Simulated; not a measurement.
**Cr: the effect of functional**

The system is Cr.

```
CELL_PARAMETERS angstrom
2.67732 0.00000 0.00000
-1.33866 2.31863 0.00000
0.00000 0.00000 4.35040
ATOMIC_POSITIONS crystal
Cr 0.66667 0.33333 0.75000
Cr 0.33333 0.66667 0.25000
```

This isn't the form of Cr at room conditions, which is bcc.

The cell isn't the ideal one: volume scaled by 0.96.

Alike in all runs:

```yaml
Program: an electronic-structure code
Task: single point
Potentials_or_basis: all-electron LAPW, scalar-relativistic
Cutoff: 262 eV (chosen from the basis error)
Basis_error_allowed: 0.001 eV/atom
k_mesh: 11 × 11 × 6
Occupations: fermi-dirac, width 0.05 eV
Spin: collinear spin, ferromagnetic start
Starting_moments: "[3.0, 3.0] μB"
```

```csv
functional,pressure (GPa),moment (μB)
LDA,?,?
PBEsol,-28.6,1.26
r2SCAN,5.7,0.00
```

Problem. What does the run with functional LDA give?

Solution. Pressure -35.2 GPa; moment 0.30 μB.

Caveats: the starting moments weren't kept (some runs).

Wall-clock times with 2 atoms in the input: PBEsol single point, 18 s; LDA single point, 23 s; r2SCAN single point, 3.3 min. They ran on 2 threads of Arm Neoverse V1. The times give a sense of scale, and aren't a controlled comparison. The hosts were shared, and the program was a development build.
